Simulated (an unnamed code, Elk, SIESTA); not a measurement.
**Pb: programs and potentials compared**

```
CELL_PARAMETERS angstrom
0.00000 3.43900 3.43900
3.43900 0.00000 3.43900
3.43900 3.43900 0.00000
ATOMIC_POSITIONS crystal
Pb 0.25000 0.25000 0.25000
Pb 0.00000 0.00000 0.00000
```

This isn't the form of Pb at room conditions, which is fcc.

Alike in all runs: task equation of state; functional PBEsol; k mesh 7 × 7 × 7; occupations fermi-dirac, width 0.05 eV; no spin polarisation; no spin-orbit coupling.

```
                                                                                      program and potentials  plane-wave cutoff (eV)         notes  equilibrium volume (Å³/atom)  bulk modulus (GPa)
                                                                       Elk, all-electron APW+lo, large basis                       -             -                         41.33                30.3
SIESTA, files PseudoDojo sr-pbesol-0.4.1-standard, DZP (energy shift 0.003 Ry; two zetas on semicore shells)                       -  atomic basis                         41.73                31.3
                                                             unnamed, all-electron LAPW, scalar-relativistic                       -             -                         41.26                30.5
```

The equilibrium volume spans 41.26 (unnamed code, all-electron LAPW, scalar-relativistic) to 41.73 Å³/atom (SIESTA, files PseudoDojo sr-pbesol-0.4.1-standard, DZP (energy shift 0.003 Ry; two zetas on semicore shells)), with all-electron results at 41.26 to 41.33. The bulk modulus spans 30.3 (Elk, all-electron APW+lo, large basis) to 31.3 GPa (SIESTA, files PseudoDojo sr-pbesol-0.4.1-standard, DZP (energy shift 0.003 Ry; two zetas on semicore shells)), with all-electron results at 30.3 to 30.5. Rows in atomic bases carry the error of their basis and grid, which can be large. For a metal such a mesh isn't converged, which the comparison doesn't need.

The functional is the same throughout but for its coding, so the spread measures potentials, basis and numerics; runs on potential files found faulty are left out.

Wall time of the runs with 2 atoms in the input: PBEsol equation of state in the unnamed code, 6 min on one thread of Intel Xeon at 2.5 GHz (Skylake/Cascade Lake). The times give a sense of scale. The hosts were shared, and the unnamed code was a development build.
